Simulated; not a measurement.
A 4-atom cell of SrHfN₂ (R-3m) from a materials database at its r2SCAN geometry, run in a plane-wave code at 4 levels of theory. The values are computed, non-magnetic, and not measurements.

The PBE+SOC input:
```yaml
crystal:
  lattice:
    - [1.6705994468, 0.9645210403, 5.9037523889]
    - [-1.6705994468, 0.9645210403, 5.9037523889]
    - [0.0, -1.9290420806, 5.9037523889]
  atoms:
    - { symbol: Sr, position: [0.0, 0.0, 0.0] }
    - { symbol: Hf, position: [0.5, 0.5, 0.5] }
    - { symbol: "N", position: [0.2328027269, 0.2328027269, 0.2328027269] }
    - { symbol: "N", position: [0.7671972731, 0.7671972731, 0.7671972731] }
kpoints:
  mp_grid: { grid: [8, 8, 8] }
  band_path:
    path:
      - [0.0, 0.0, 0.0]
      - [0.5, 0.5, 0.5]
      - [0.8155392392, 0.1844607608, 0.5]
      - [0.5, -0.1844607608, 0.1844607608]
      - [0.5, 0.0, 0.0]
      - [0.3422303804, -0.3422303804, 0.0]
      - [0.6577696196, 0.0, 0.3422303804]
      - [0.5, 0.0, 0.5]
      - [0.0, 0.5, 0.5]
    npoints: 1
hamiltonian:
  xc: pbe
scf:
  occupations: { method: fermi_dirac, width: 0.02 }
  n_extra_bands: 10
magnetization:
  noncollinear: true
  spin_orbit: true
output:
  forces: true
  stress: true
  eigenvalues: true
```

Main results, then, where recorded, the levels near the gap in eV from the Fermi energy (columns number the bands from 0), one row a point of the path (Γ, T, H₂, H₀, L, S₀, S₂, F, F):
```
Crystal: 4 atoms, lattice volume = 57.077 Å³
Symmetry: 12 space group operations + 12 with time reversal
Magnetic group: BNS 166.98 (UNI 1328)
```
```
Basis set: ecut = 420 eV, 1117 PW (Γ), FFT grids on a1−a3, a2−a3, a3
k-points: 65 of 512
SCF converged after 10 iterations
Free energy (F): -20058.179291 eV
Fermi energy:    14.722185 eV
--- Forces (eV/Å), atoms counted from 1 ---
  atom   1  Sr      0.00000      0.00000      0.00000
  atom   2  Hf      0.00000      0.00000      0.00000
  atom   3  N       0.00000      0.00000      0.11443
  atom   4  N       0.00000      0.00000    -0.11443
--- Stress (GPa, compression-positive) ---
        2.338950       0.000000       0.000000
        0.000000       2.338950       0.000000
        0.000000       0.000000       1.785688
  P = ⅓ Tr σ = 2.1545 GPa (21.545 kbar)
```
```tsv
band_38	band_39	band_40	band_41	band_42	band_43	band_44	band_45	band_46	band_47	band_48	band_49	band_50	band_51
-3.047	-3.047	-0.362	-0.362	-0.201	-0.201	-0.112	-0.112	2.221	2.221	2.885	2.885	2.926	2.926
-2.879	-2.879	-2.114	-2.114	-0.651	-0.651	-0.578	-0.578	2.905	2.905	3.175	3.175	3.274	3.274
-2.958	-2.958	-2.084	-2.084	-1.998	-1.998	-1.625	-1.625	2.618	2.618	3.993	3.993	4.705	4.705
-2.958	-2.958	-2.084	-2.084	-1.998	-1.998	-1.625	-1.625	2.618	2.618	3.993	3.993	4.705	4.705
-2.430	-2.430	-2.030	-2.030	-2.021	-2.021	-1.335	-1.335	2.124	2.124	2.240	2.240	5.091	5.091
-2.948	-2.948	-2.069	-2.069	-2.049	-2.049	-1.583	-1.583	2.688	2.688	4.211	4.211	4.451	4.451
-2.948	-2.948	-2.069	-2.069	-2.049	-2.049	-1.583	-1.583	2.688	2.688	4.211	4.211	4.451	4.451
-2.784	-2.784	-2.274	-2.274	-0.894	-0.894	-0.672	-0.672	0.133	0.133	4.750	4.750	5.261	5.261
-2.784	-2.784	-2.274	-2.274	-0.894	-0.894	-0.672	-0.672	0.133	0.133	4.750	4.750	5.261	5.261
```

With PBE+SOC the valence top lies at Γ and the conduction bottom at F, 0.24 eV higher; the smallest vertical gap, at F, is 0.81 eV.

Question: Another run on the same cell gave
```
Basis set: ecut = 500 eV, 1425 PW (Γ), FFT grids on a1−a2, a2, −a2+a3
k-points: 65 of 512
SCF converged after 8 iterations
Free energy (F): -20064.200434 eV
Fermi energy:    14.400741 eV
--- Forces (eV/Å), atoms counted from 1 ---
  atom   1  Sr      0.00000      0.00000      0.00000
  atom   2  Hf      0.00000      0.00000      0.00000
  atom   3  N       0.00000      0.00000    -0.00007
  atom   4  N       0.00000      0.00000      0.00007
--- Stress (GPa, compression-positive) ---
        0.000368       0.000000       0.000000
        0.000000       0.000368       0.000000
        0.000000       0.000000      -0.000840
  P = ⅓ Tr σ =  0.0000 GPa ( 0.000 kbar)
```
```tsv
band_19	band_20	band_21	band_22	band_23	band_24	band_25
-2.999	-0.198	0.000	0.000	2.808	3.442	3.442
-2.826	-1.886	-0.458	-0.458	3.482	3.819	3.819
-2.855	-1.977	-1.888	-1.519	3.168	4.596	5.299
-2.855	-1.977	-1.888	-1.519	3.168	4.596	5.299
-2.343	-1.898	-1.866	-1.232	2.646	2.780	5.742
-2.843	-1.965	-1.939	-1.472	3.241	4.848	5.011
-2.843	-1.965	-1.939	-1.472	3.241	4.848	5.011
-2.708	-2.126	-0.733	-0.600	0.632	5.423	5.857
-2.708	-2.126	-0.733	-0.600	0.632	5.423	5.857
```
Which level of theory and mesh gave it?

Answer: It is r2SCAN, on 8×8×8; the blocks that differ from the first input, but for the band path:
```yaml
hamiltonian:
  xc: r2scan
scf:
  occupations: { method: fixed }
  n_extra_bands: 5
```
(magnetization left out)
With r2SCAN the valence top lies at Γ and the conduction bottom at F, 0.63 eV higher; the smallest vertical gap, at F, is 1.23 eV. The mean stress is close to zero (0.00 GPa).

Question: Another run on the same cell gave
```
Basis set: ecut = 420 eV, 1117 PW (Γ), FFT grids on a1−a2, a2, −a2+a3
k-points: 32 of 216
hybrid outer 1: dexx = +2.285e-2 eV, tail = 1.04e-3 eV
hybrid outer 2: dexx = +1.939e-6 eV, tail = 1.44e-7 eV, Δε = 9.67e-3 eV, ΔF = 6.48e-3 eV/Å
hybrid outer 3: dexx = +2.096e-9 eV, tail = 6.06e-10 eV, Δε = 1.54e-4 eV, ΔF = 2.12e-5 eV/Å
hybrid SCF converged: 3 outer / 17 inner (+5 warm-up)
Free energy (F): -20041.749000 eV
Fermi energy:    13.950392 eV
--- Forces (eV/Å), atoms counted from 1 ---
  atom   1  Sr      0.00000      0.00000      0.00000
  atom   2  Hf      0.00000      0.00000      0.00000
  atom   3  N       0.00000      0.00000      0.02503
  atom   4  N       0.00000      0.00000    -0.02503
--- Stress (GPa, compression-positive) ---
       -0.284560       0.000000       0.000000
        0.000000      -0.284560       0.000000
        0.000000       0.000000      -0.710618
  P = ⅓ Tr σ = -0.4266 GPa (-4.266 kbar)
```
```tsv
band_19	band_20	band_21	band_22	band_23	band_24	band_25
-3.203	-0.227	0.000	0.000	3.481	4.233	4.233
-3.014	-2.056	-0.479	-0.479	4.145	4.649	4.649
-3.108	-2.125	-2.022	-1.676	3.889	5.362	6.183
-3.108	-2.125	-2.022	-1.676	3.889	5.362	6.183
-2.500	-2.045	-2.005	-1.333	3.321	3.441	6.696
-3.096	-2.109	-2.083	-1.626	3.967	5.629	5.859
-3.096	-2.109	-2.083	-1.626	3.967	5.629	5.859
-2.893	-2.370	-0.806	-0.663	1.187	6.299	6.838
-2.893	-2.370	-0.806	-0.663	1.187	6.299	6.838
```
Which level of theory and mesh gave it?

Answer: It is HSE06, judged by the exchange loop and the size of the gap (a near hybrid could fit too), on 6×6×6; the blocks that differ from the first input, but for the band path:
```yaml
kpoints:
  mp_grid: { grid: [6, 6, 6] }
hamiltonian:
  xc: hse06
scf:
  occupations: { method: fixed }
  n_extra_bands: 5
```
(magnetization left out)
HSE06 gives an indirect gap of 1.19 eV, from Γ to F; the least direct gap is 1.85 eV at F. With the atoms held, the mean pressure is -0.4 GPa (compression positive). (The program warns that its thresholds are loose for a hybrid's stress.)

Question: Another run on the same cell gave
```
Basis set: ecut = 420 eV, 1117 PW (Γ), FFT grids on a1−a2, a2, −a2+a3
k-points: 32 of 216
hybrid outer 1: dexx = +3.308e-2 eV, tail = 1.15e-3 eV
hybrid outer 2: dexx = +2.665e-6 eV, tail = 2.34e-7 eV, Δε = 1.34e-2 eV, ΔF = 6.93e-4 eV/Å
hybrid outer 3: dexx = +2.885e-9 eV, tail = 1.20e-9 eV, Δε = 1.36e-4 eV, ΔF = 1.48e-5 eV/Å
hybrid SCF converged: 3 outer / 18 inner (+5 warm-up)
Free energy (F): -20039.375784 eV
Fermi energy:    13.608234 eV
--- Forces (eV/Å), atoms counted from 1 ---
  atom   1  Sr      0.00000      0.00000      0.00000
  atom   2  Hf      0.00000      0.00000      0.00000
  atom   3  N       0.00000      0.00000      0.03272
  atom   4  N       0.00000      0.00000    -0.03272
--- Stress (GPa, compression-positive) ---
       -0.226835       0.000000       0.000000
        0.000000      -0.226835       0.000000
        0.000000       0.000000      -0.649539
  P = ⅓ Tr σ = -0.3677 GPa (-3.677 kbar)
```
```tsv
band_19	band_20	band_21	band_22	band_23	band_24	band_25
-3.260	-0.230	0.000	0.000	4.175	4.945	4.945
-3.066	-2.114	-0.493	-0.493	4.857	5.369	5.369
-3.164	-2.168	-2.063	-1.721	4.605	6.086	6.915
-3.164	-2.168	-2.063	-1.721	4.605	6.086	6.915
-2.547	-2.094	-2.051	-1.358	4.030	4.148	7.432
-3.152	-2.152	-2.127	-1.669	4.683	6.352	6.591
-3.152	-2.152	-2.127	-1.669	4.683	6.352	6.591
-2.949	-2.418	-0.818	-0.668	1.851	7.030	7.573
-2.949	-2.418	-0.818	-0.668	1.851	7.030	7.573
```
Which level of theory and mesh gave it?

Answer: It is PBE0, judged by the exchange loop and the size of the gap (a near hybrid could fit too), on 6×6×6; the blocks that differ from the first input, but for the band path:
```yaml
kpoints:
  mp_grid: { grid: [6, 6, 6] }
hamiltonian:
  xc: pbe0
scf:
  occupations: { method: fixed }
  n_extra_bands: 5
```
(magnetization left out)
The PBE0 gap is indirect, 1.85 eV (Γ to F), below the direct gap of 2.52 eV at F. With the atoms held, the mean pressure is -0.4 GPa (compression positive). (The program warns that its thresholds are loose for a hybrid's stress.)

The hybrids run on coarser meshes, which limits their stresses and small splittings of levels.

Totals of different functionals, or with and without spin-orbit coupling, can't be compared.

Only the levels marked +SOC include spin-orbit coupling.

Timing: 7 timed runs behind this (inputs of 4 atoms) took 4.3 s to 2.7 min of wall time each (median 23 s), on 2 threads of Arm Neoverse V2. Among them: PBE band structure, 4.3 s; PBE relaxation, 8.7 s; r2SCAN single point, 9.4 s; r2SCAN relaxation, 40 s; PBE0 single point, 2.6 min; HSE06 single point, 2.7 min. Launch command: `dft run input.yaml --threads 2 --pin off --max-ram 2211MiB --backend cpu --events-out ev --progress --plain --runs-dir out`. Each time covers all that its run computed. The hosts were shared, so the times are rough. The program was a development build.
